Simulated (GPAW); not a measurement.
Crystal: ScF3.

```
Sc F
1.0
     4.01245    0.00000    0.00000
     0.00000    4.01245    0.00000
     0.00000    0.00000    4.01245
Sc F
1 3
Cartesian
  0.0000 0.0000 0.0000
  0.0000 0.0000 2.0062
  0.0000 2.0062 0.0000
  2.0062 0.0000 0.0000
```

```yaml
Program: GPAW 26.7.0
Task: relaxation of cell and atoms
Functional: revPBE
Dispersion: D4
Potentials_or_basis: the program's PAW data sets (release 1.2.1) made for this functional
Cutoff: 800 eV
Basis: pw
k_mesh: 7 × 7 × 7
Occupations: fermi-dirac, width 0.05 eV
Spin: no spin polarisation
```

At the start: pressure 2.5 GPa; volume 16.15 Å³/atom.

**Question.** Where does the relaxation end?

**Answer.** Over 3 steps the energy falls by 6.9 meV/atom and the volume is 16.56 Å³/atom (+2.5 %); space group Pm-3m (No. 221, to 0.05 Å).

The path:
```tsv
step	energy change (eV)	largest force (eV/Å)	pressure (GPa)	volume (Å³)
1	0.0000	0.0000	2.53	64.60
2	-0.0044	0.0000	2.24	64.78
3	-0.0275	0.0000	0.07	66.22
```

Final structure:
```xyz
4
Lattice="4.0457 0.0000 0.0000 0.0000 4.0457 0.0000 0.0000 0.0000 4.0457" Properties=species:S:1:pos:R:3 pbc="T T T"
Sc    0.0000    0.0000    0.0000
F     0.0000    0.0000    2.0229
F     0.0000    2.0229    0.0000
F     2.0229    0.0000    0.0000
```

Caveat: the real-space grid changes only in steps as the cell moves.

The revPBE+D4 cell relaxation behind this (4 atoms in its input) needed 95 s on one thread of Arm Neoverse V2. The host was shared, so the time is rough.
